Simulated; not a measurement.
**NiO2: spin spiral with PBE**

Crystal: NiO2.

```
Ni O
1.0
     1.40213    0.80952    6.97429
    -1.40213    0.80952    6.97429
     0.00000   -1.61904    6.97429
Ni O
1 2
Direct
  0.98746 0.01607 0.98916
  0.37706 0.39901 0.36947
  0.58912 0.61333 0.66485
```

The cell comes from a database or a generator and needn't be the stable form of this composition.

The cell isn't the ideal one: atoms moved at random, drawn with an rms of 0.1 Å.

| Property | Result |
| --- | --- |
| Program | unnamed code |
| Task | spin spiral |
| Functional | PBE |
| Potentials or basis | all-electron LAPW, scalar-relativistic |
| Cutoff | 528 eV (chosen from the basis error) |
| Basis error allowed | 0.001 eV/atom |
| k mesh | 8 × 8 × 8 |
| Occupations | fermi-dirac, width 0.05 eV |
| Spin | non-collinear spin, ferromagnetic start |
| Starting moments | [[1.0, 0, 0], [0.0, 0, 0], [0.0, 0, 0]] μB |
| Wave vector of the spiral | [0.5, 0.5, 0.5] reciprocal lattice |

```yaml
Pressure: 0.9 GPa
Largest_force: 3.492 eV/Å
Band_gap_on_the_k_mesh: 1.08 eV, indirect (least direct gap 1.28 eV)
Absolute_moment: 0.00 μB per cell
```

Forces in eV/Å, atoms in the order of the input:
```
Ni   0.195 -1.524  3.136
O   -0.082 -0.165 -1.662
O   -0.113  1.689 -1.475
```

Stress tensor (GPa, compression positive):
```
 4.81 -0.09  0.04
-0.09 -0.37 -5.58
 0.04 -5.58 -1.66
```

Levels at points of the mesh, in eV from the valence-band top:
```
              k point  band 31  band 32  band 33  band 34  band 35  band 36  band 37  band 38
   (0.00, 0.00, 0.00)    -0.61    -0.61    -0.18    -0.18     2.05     2.05     2.50     2.50
  (0.00, 0.00, -0.50)    -1.13    -1.13    -0.73    -0.73     1.55     1.55     2.39     2.39
  (0.00, -0.50, 0.00)    -1.53    -1.53    -0.91    -0.91     1.66     1.66     2.01     2.01
 (0.00, -0.50, -0.50)    -1.50    -1.50    -0.90    -0.90     1.66     1.66     2.01     2.01
  (-0.50, 0.00, 0.00)    -1.50    -1.50    -0.90    -0.90     1.66     1.66     2.01     2.01
 (-0.50, 0.00, -0.50)    -1.53    -1.53    -0.91    -0.91     1.66     1.66     2.01     2.01
 (-0.50, -0.50, 0.00)    -1.13    -1.13    -0.73    -0.73     1.55     1.55     2.39     2.39
(-0.50, -0.50, -0.50)    -0.61    -0.61    -0.18    -0.18     2.05     2.05     2.50     2.50
```

Moments on the atoms (μB; x, y, z):
```
Ni  0.00 0.00 0.00
O   0.00 0.00 0.00
O   0.00 0.00 0.00
```

Run time: 12 min on 4 threads of Intel(R) Xeon(R) Platinum 8375C CPU @ 2.90GHz (Ice Lake), with other jobs on the host, peak memory 3.6 GiB.

Caveat: the magnetic state may not be the lowest; the starting moments weren't kept. A k mesh can miss the band edges.
